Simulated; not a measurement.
# LaSi3Ir (I4mm): band structure with r2SCAN

Aim: the band structure of LaSi3Ir with r2SCAN.

Everything below comes from runs of the program. Logs are shortened: lines on timing, memory, paths and dates and some standing lists are left out, and cuts for length are marked.

**1. The structure**

Symmetry: I4mm, No. 107, tetragonal system. The conventional cell has a = 4.278 Å, b = 4.278 Å, c = 9.830 Å, α = 90.00°, β = 90.00°, γ = 90.00°. Ir (site symmetry 4mm) is surrounded by 5 Si at 2.38 to 2.40 Å. La (site symmetry 4mm) has 12 Si at 3.15 to 3.34 Å and 5 Ir at 3.39 Å as nearest neighbours. Si (site symmetry 4mm) has 1 Ir at 2.40 Å and 4 Si at 2.60 Å as nearest neighbours. Si (site symmetry 2mm) is surrounded by 2 Ir at 2.38 Å and 2 Si at 2.60 Å.

**2. Band structure, r2SCAN, spin-orbit coupling, no magnetisation**

input.yaml reads:

```yaml
crystal:
  lattice:
    - [-2.139, 2.139, 4.915]
    - [2.139, -2.139, 4.915]
    - [2.139, 2.139, -4.915]
  atoms:
    - { symbol: Ir, position: [0.6553, 0.6553, 0.0] }
    - { symbol: La, position: [0.0, 0.0, 0.0] }
    - { symbol: Si, position: [0.4112, 0.4112, 0.0] }
    - { symbol: Si, position: [0.2615, 0.7615, 0.5] }
    - { symbol: Si, position: [0.7615, 0.2615, 0.5] }
hamiltonian:
  xc: r2scan
  pseudopotentials: { kind: paw_fr }
magnetization:
  noncollinear: true
  spin_orbit: true
kpoints:
  mp_grid: { grid: [7, 7, 7] }
  band_path:
    path:
      - [[0.0, 0.0, 0.0], [0.0, 0.0, 0.5], [-0.0946988116, 0.0946988116, 0.5], [-0.2973494058, 0.2973494058, 0.2973494058], [0.0, 0.0, 0.0], [0.5, 0.5, -0.5], [0.2973494058, 0.7026505942, -0.2973494058], [0.0, 0.5, 0.0], [0.25, 0.25, 0.25], [0.5, 0.5, -0.0946988116], [0.5, 0.5, -0.5]]
      - [[0.0, 0.0, 0.5], [0.25, 0.25, 0.25]]
    npoints: 14
scf:
  occupations: { method: fermi_dirac, width: 0.05 }
  n_extra_bands: 12
output:
  forces: true
  stress: true
  eigenvalues: true
  fatbands: true
```

Potentials or basis: built-in PAW.

Started as:

```sh
> dft run input.yaml --threads 2 --pin off --max-ram 5632MiB --backend cpu --events-out ev --progress --plain --runs-dir out
```

Log:

```text
Warning: RAYON_NUM_THREADS=2 ignored (pool sized by the plan → 2); use --threads N
La: projections on atomic orbitals take those of the free atom [Kr 4d10] 4f0 5s2 5p6 5d1 6s2, of charge +0.00 (hamiltonian.pseudopotentials.projection_atoms); the dataset's partial waves leave at most 8.5e-6 of an orbital's norm unspanned inside its sphere
scf.n_extra_bands = 12 over 40 filled bands (N_el = 40.0): the run solves 52 bands
Engine: dft, x86_64-unknown-linux-gnu
Pseudopotentials: kind: paw_fr
Pseudopotential: Ir, paw_fr, valence charge 17, recommended cutoff 500 eV (meta_gga), Ir.paw#standard-fr
Pseudopotential: La, paw_fr, valence charge 11, recommended cutoff 500 eV (meta_gga), La.paw#standard-fr
Pseudopotential: Si, paw_fr, valence charge 4, recommended cutoff 500 eV (meta_gga), Si.paw#standard-fr
Functional definition: r2SCAN
  parameter k0 = 0.174
  parameter k1 = 0.065
  parameter a1 = 4.9479
  exchange = r2scan_x(k0 = k0, k1 = k1, a1 = a1)
  correlation = r2scan_c
non-collinear run that drives no moment, with spin-orbit: no starting moment large enough to seed its density (crystal.atoms[].spin), no starting occupations that ask for one, no magnetisation constraint and no magnetic field, so the semilocal B_xc is pinned to zero
Crystal: 5 atoms, lattice volume = 89.951 Å³
Basis set: ecut = 500 eV, 2273 PW (Γ), exchange–correlation on 180×180×180 points (64 copies of the dense FFT grid, shifted against one another)
Bands: 52, of which v1, the nominal top of the filled ones, is band 40 counted from 1 (39 counted from 0)
Symmetry: 8 space group operations + 8 with time reversal
Magnetic group: BNS 107.228 (UNI 888), of the structure as read, at distance tolerance 4.5e-5 Å
k-points: 40 of 343 (time reversal used)
Projection manifold: j_resolved (fully-relativistic pseudo-atomic orbitals)
Non-local potential: Ir, projectors of the file, l = 0: 3, l = 1: 4, l = 2: 4, l = 3: 2
Non-local potential: La, projectors of the file, l = 0: 3, l = 1: 4, l = 2: 4, l = 3: 6
Non-local potential: Si, projectors of the file, l = 0: 2, l = 1: 4, l = 2: 4
PAW form: soft (Blöchl's): semilocal exchange-correlation on the pseudo side does not see the compensation charge
PAW frozen core: Ir, regenerated for the run's functional (the file was generated under x = pbe(κ = 0.804, μ = 0.2195149727645171), c = pbe(β = 0.06672455060314922))
PAW frozen core: La, regenerated for the run's functional (the file was generated under x = pbe(κ = 0.804, μ = 0.2195149727645171), c = pbe(β = 0.06672455060314922))
PAW frozen core: Si, regenerated for the run's functional (the file was generated under x = pbe(κ = 0.804, μ = 0.2195149727645171), c = pbe(β = 0.06672455060314922))
PAW one-centre angular grid: Ir, 590 points (default); XC on 160 Gauss nodes
PAW one-centre angular grid: La, 974 points (default); XC on 285 of its mesh's 2815 points in the sphere
PAW one-centre angular grid: Si, 302 points (default); XC on 160 Gauss nodes
Initial density: superposition of atomic densities (chi_scale 0.1, normalization cell, long waves kept (reshape's long-wave potential 0.00 eV rms))
Initial wavefunctions: pseudopotential atomic-orbital guess
Functional: x = r2scan, c = r2scan; τ floored in thin density (d = 2e-4 eV/Å³)
SCF iter   1: F=—  HF=-20096.489840 eV  |F-HF|=—  |Δ(HF+E_count)|=         —  Δρ=6.49e-2  dr2=6.90e0  dr2_τ=6.06e-2  dr2_m=0.00e0 (ungated)  ethr=3.10e-3  |M|=0.00e0 ∫|m|=0.00e0 μB  |m|>n=0.0e0 m-floor=0.0e0 τ_xc=0.0e0  β_m=0.30  ⟨swp⟩=6.2  Hψ=10626  notcnv=0  defer=3
preconditioner: auto → Kerker (q_TF=auto, 2.384 Å⁻¹)  [metal: Δε(μ)=0.008 eV  Ē_g=8.756 eV  σ=0.050 eV  W_gap=0.04  n_scr=14 (ndim 8)  ℏωp=21.4 eV  f_vac=0.000  D(μ)=1.52/eV (n_scr^D=10)]
spin=Noncollinear: Kerker preconditioning applied to the charge; magnetization (m_x, m_y, m_z) channels mix plain (no charge-response kernel on spin).
SCF iter   2: F=—  HF=-20095.802099 eV  |F-HF|=—  |Δ(HF+E_count)|=   6.88e-1  Δρ=3.23e-2  dr2=1.46e0  dr2_τ=3.07e-2  dr2_m=0.00e0 (ungated)  ethr=3.10e-3  |M|=0.00e0 ∫|m|=0.00e0 μB  |m|>n=0.0e0 m-floor=0.0e0 τ_xc=0.0e0  β_m=0.41  ⟨swp⟩=4.7  Hψ=4420  notcnv=0  defer=97
SCF iter   3: F=—  HF=-20095.691046 eV  |F-HF|=—  |Δ(HF+E_count)|=   1.11e-1  Δρ=1.57e-2  dr2=3.41e-1  dr2_τ=1.39e-3  dr2_m=0.00e0 (ungated)  ethr=3.10e-3  |M|=0.00e0 ∫|m|=0.00e0 μB  |m|>n=0.0e0 m-floor=0.0e0 τ_xc=0.0e0  β_m=0.70  ⟨swp⟩=4.2  Hψ=3434  notcnv=0  defer=100
SCF iter   4: F=—  HF=-20095.661506 eV  |F-HF|=—  |Δ(HF+E_count)|=   2.95e-2  Δρ=2.50e-3  dr2=1.14e-2  dr2_τ=1.76e-4  dr2_m=0.00e0 (ungated)  ethr=8.53e-4  |M|=0.00e0 ∫|m|=0.00e0 μB  |m|>n=0.0e0 m-floor=0.0e0 τ_xc=0.0e0  β_m=0.72  ⟨swp⟩=5.1  Hψ=4228  notcnv=0  defer=171
SCF iter   5: F=—  HF=-20095.661597 eV  |F-HF|=—  |Δ(HF+E_count)|=   9.10e-5  Δρ=1.21e-3  dr2=2.70e-3  dr2_τ=4.30e-6  dr2_m=0.00e0 (ungated)  ethr=2.85e-5  |M|=0.00e0 ∫|m|=0.00e0 μB  |m|>n=0.0e0 m-floor=0.0e0 τ_xc=0.0e0  β_m=0.86  ⟨swp⟩=3.4  Hψ=3666  notcnv=0  defer=174
SCF iter   6: F=—  HF=-20095.661992 eV  |F-HF|=—  |Δ(HF+E_count)|=   3.94e-4  Δρ=2.88e-4  dr2=1.41e-4  dr2_τ=1.45e-6  dr2_m=0.00e0 (ungated)  ethr=6.74e-6  |M|=0.00e0 ∫|m|=0.00e0 μB  |m|>n=0.0e0 m-floor=0.0e0 τ_xc=0.0e0  β_m=0.93  ⟨swp⟩=2.9  Hψ=3314  notcnv=0  defer=174
SCF iter   7: F=—  HF=-20095.662024 eV  |F-HF|=—  |Δ(HF+E_count)|=   3.25e-5  Δρ=8.69e-5  dr2=9.22e-6  dr2_τ=1.16e-7  dr2_m=0.00e0 (ungated)  ethr=3.53e-7  |M|=0.00e0 ∫|m|=0.00e0 μB  |m|>n=0.0e0 m-floor=0.0e0 τ_xc=0.0e0  β_m=0.97  ⟨swp⟩=2.0  Hψ=3244  notcnv=0  defer=174
SCF iter   8: F=—  HF=-20095.662015 eV  |F-HF|=—  |Δ(HF+E_count)|=   8.72e-6  Δρ=2.43e-5  dr2=1.36e-6  dr2_τ=9.66e-9  dr2_m=0.00e0 (ungated)  ethr=2.30e-8  |M|=0.00e0 ∫|m|=0.00e0 μB  |m|>n=0.0e0 m-floor=0.0e0 τ_xc=0.0e0  β_m=0.98  ⟨swp⟩=2.0  Hψ=3035  notcnv=0  defer=174
SCF iter   9: F=—  HF=-20095.662015 eV  |F-HF|=—  |Δ(HF+E_count)|=   1.14e-7  Δρ=9.10e-6  dr2=1.87e-7  dr2_τ=1.72e-9  dr2_m=0.00e0 (ungated)  ethr=3.40e-9  |M|=0.00e0 ∫|m|=0.00e0 μB  |m|>n=0.0e0 m-floor=0.0e0 τ_xc=0.0e0  β_m=0.99  ⟨swp⟩=2.0  Hψ=3103  notcnv=0  defer=174
SCF iter  10: F=-20095.662015 eV  HF=-20095.662015 eV  |F-HF|=6.55e-11  |Δ(HF+E_count)|=   1.84e-8  Δρ=1.27e-6  dr2=1.84e-9  dr2_τ=2.28e-11  dr2_m=0.00e0 (ungated)  ethr=2.50e-10  |M|=0.00e0 ∫|m|=0.00e0 μB  |m|>n=0.0e0 m-floor=0.0e0 τ_xc=0.0e0  ⟨swp⟩=17.6  Hψ=11779  notcnv=0
SCF 1 converged in 10 iterations: F = -20095.662015 eV  dr2 = 1.84e-9
NSCF: frozen V_eff on 156 k-points
SCF converged after 10 iterations
Magnetization: |M| = 0.0000 μB,  M = (+0.0000, +0.0000, +0.0000) μB
Absolute magnetization: 0.0000 μB (∫|m|)
  site 0: m = (+0.0000, +0.0000, +0.0000) μB, |m| = 0.0000 μB  (R = 0.98 Å)
  site 1: m = (+0.0000, +0.0000, +0.0000) μB, |m| = 0.0000 μB  (R = 1.30 Å)
  site 2: m = (+0.0000, +0.0000, +0.0000) μB, |m| = 0.0000 μB  (R = 0.99 Å)
  site 3: m = (+0.0000, +0.0000, +0.0000) μB, |m| = 0.0000 μB  (R = 0.98 Å)
  site 4: m = (+0.0000, +0.0000, +0.0000) μB, |m| = 0.0000 μB  (R = 0.98 Å)
Free energy (F): -20095.662015 eV
Harris-Foulkes:  -20095.662015 eV  (|F-HF|=6.55e-11)
Internal energy: -20095.650170 eV  (E = F + TS)
E sigma→0 (E₀):  -20095.656092 eV
Entropy (-TS):   -0.011846 eV (-2.369 meV/atom)
Fermi energy:    13.570884 eV
--- Per-component energies (eV) ---
  E_band       = -236.772654
  E_kinetic    = 943.117471
  E_local      = -2495.511085  (includes V_loc(G=0)·N_el)
  E_nonlocal   = 232.482772
  E_hartree    = 1002.797238
  E_xc         = -546.689021
  E_vxc        = -650.773194  (∫ρ·V_xc dr)
  E_paw        = -16199.556692  (= ΣΔE_a)
  E_vpaw       = -307.290390  (= ΣTr[D̂ρ^β])
  E_aug_tail   = 0.000011  (compensation charges beyond the density's cutoff)
  E_vtau       = 35.606895  (kinetic-family band-sum trace: ∫τ·v_τ [+ j·A + Jᵃ·Aᵃ] dr)
  E_ewald      = -3031.796450
  E_core_change = -0.494413  (= ΣΔE_core)
  E_smearing   = -0.011846  (= −TS)
  E_closure    = 0.000000  (closes the sum)
  Σ components = -20095.662015   (vs F -20095.662015, Δ=0.00e0)
--- Forces (eV/Å), atoms counted from 1 ---
  atom   1  Ir     0.00000000     0.00000000    -0.32782069
  atom   2  La     0.00000000     0.00000000    -0.12780468
  atom   3  Si    -0.00000000     0.00000000     0.15675684
  atom   4  Si    -0.00000000     0.00000000     0.14942754
  atom   5  Si     0.00000000    -0.00000000     0.14942754
  max |Σ_I F_I| component: 1.34e-5 eV/Å
--- Stress (GPa, compression-positive) ---
        1.248793       0.000000      -0.000000
        0.000000       1.248793       0.000000
       -0.000000       0.000000       0.655053
  P = ⅓ Tr σ = 1.0509 GPa (10.509 kbar)
--- Band table (eV; the first three rows and the last of 40) ---
  k-point 0: bands = ["-80.4894", "-80.4894", "-46.7007", "-46.7007", "-33.3847", "-33.3847", "-33.3588", "-33.3588", "-19.9140", "-19.9140", "-4.9750", "-4.9750", "-2.7205", "-2.7205", "-2.5188", "-2.5188", "1.0570", "1.0570", "6.4543", "6.4543", "6.4773", "6.4773", "7.8544", "7.8544", "8.1071", "8.1071", "9.1213", "9.1213", "10.0148", "10.0148", "10.2926", "10.2926", "10.6606", "10.6606", "11.7319", "11.7319", "12.0020", "12.0020", "13.4199", "13.4199", "13.8176", "13.8176", "14.9451", "14.9451", "15.7337", "15.7337", "16.0516", "16.0516", "16.1228", "16.1228", "16.2448", "16.2448"]
  k-point 1: bands = ["-80.4894", "-80.4894", "-46.7009", "-46.7008", "-33.3854", "-33.3854", "-33.3591", "-33.3587", "-19.9068", "-19.9068", "-5.0136", "-4.9905", "-2.7741", "-2.7140", "-2.6166", "-2.6050", "1.4764", "1.4948", "5.8403", "5.9093", "6.3824", "6.3916", "7.6241", "7.6491", "8.1310", "8.3564", "9.4950", "9.5628", "9.8615", "9.8959", "10.4184", "10.6193", "10.7981", "10.8836", "11.8435", "11.8865", "11.9214", "12.0847", "12.5201", "12.5583", "13.3760", "13.3950", "15.1506", "15.1654", "15.9393", "15.9918", "16.0863", "16.0901", "16.1364", "16.1736", "16.2133", "16.2871"]
  k-point 2: bands = ["-80.4893", "-80.4893", "-46.7011", "-46.7009", "-33.3871", "-33.3871", "-33.3594", "-33.3589", "-19.8913", "-19.8912", "-5.0705", "-5.0421", "-2.8360", "-2.7789", "-2.7373", "-2.7295", "2.5040", "2.5092", "5.0387", "5.0806", "5.9814", "6.0548", "7.4731", "7.5475", "8.5980", "8.8789", "8.9472", "8.9963", "9.4310", "9.5401", "10.1581", "10.5904", "11.0397", "11.1014", "11.2700", "11.5580", "11.7064", "11.8202", "12.2271", "12.3208", "14.6797", "14.6871", "15.6359", "15.8244", "15.9590", "15.9926", "16.1098", "16.1461", "16.2169", "16.2204", "16.3557", "16.4124"]
  k-point 39: bands = ["-80.4894", "-80.4894", "-46.7008", "-46.7007", "-33.3851", "-33.3851", "-33.3591", "-33.3588", "-19.9076", "-19.9073", "-5.0388", "-5.0280", "-2.9209", "-2.8831", "-2.5696", "-2.5655", "2.2368", "2.2729", "4.9754", "5.0117", "5.9885", "6.0552", "8.0896", "8.2734", "8.3609", "8.6178", "8.7164", "8.8858", "9.8973", "9.9559", "10.4163", "10.4729", "10.6883", "10.8816", "11.5480", "11.5516", "13.5585", "13.6007", "13.9221", "14.2559", "14.5782", "14.6569", "15.1775", "15.2948", "15.4539", "15.4928", "15.7365", "15.7404", "16.0051", "16.0737", "16.2505", "16.2549"]
```

Wall time 3.3 min (2 threads of Intel Xeon Platinum 8259CL at 2.50GHz (Skylake/Cascade Lake), shared host); peak memory 1.5 GiB.

Results:

| Quantity | Value |
| --- | --- |
| Free energy | -20095.6620 eV |
| Pressure | 1.1 GPa |
| Largest force | 0.328 eV/Å |
| Band gap on the k mesh | none (metal or under the smearing width) |

Forces on the atoms (eV/Å):
```
Ir   0.000  0.000 -0.328
La   0.000  0.000 -0.128
Si   0.000  0.000  0.157
Si   0.000  0.000  0.149
Si   0.000  0.000  0.149
```

Stress tensor (GPa, compression positive):
```
1.25 0.00 0.00
0.00 1.25 0.00
0.00 0.00 0.66
```

Levels at the corners of the path, in eV from the Fermi level:
```csv
point,band 36,band 37,band 38,band 39,band 40,band 41,band 42,band 43,band 44,band 45
Γ,-1.84,-1.57,-1.57,-0.15,-0.15,0.25,0.25,1.37,1.37,2.16
X,-2.86,-2.33,-2.33,-1.83,-1.83,2.14,2.14,2.33,2.33,2.60
Y,-2.51,-2.23,-2.04,-1.79,-1.40,1.85,1.86,2.36,2.37,2.47
S,-2.35,-1.53,-1.44,-0.32,-0.12,0.63,0.80,1.96,2.12,2.30
Γ,-1.84,-1.57,-1.57,-0.15,-0.15,0.25,0.25,1.37,1.37,2.16
Z,-2.27,-0.38,-0.38,0.67,0.67,0.85,0.85,1.71,1.71,1.81
S1,-2.35,-1.53,-1.44,-0.32,-0.12,0.63,0.80,1.96,2.12,2.30
N,-2.30,-1.43,-1.43,-0.63,-0.63,0.02,0.02,1.83,1.83,2.24
P,-2.63,-2.54,-2.54,-2.07,-2.07,1.62,1.62,2.45,2.45,2.52
Y1,-2.51,-2.23,-2.04,-1.79,-1.40,1.85,1.86,2.36,2.37,2.47
Z,-2.27,-0.38,-0.38,0.67,0.67,0.85,0.85,1.71,1.71,1.81
X,-2.86,-2.33,-2.33,-1.83,-1.83,2.14,2.14,2.33,2.33,2.60
P,-2.63,-2.54,-2.54,-2.07,-2.07,1.62,1.62,2.45,2.45,2.52
```

Caveat: the magnetic or orbital state may not be the lowest; the PAW data sets come from PBE, with cores solved anew for the run's functional, which leaves a small shift of forces and pressure.
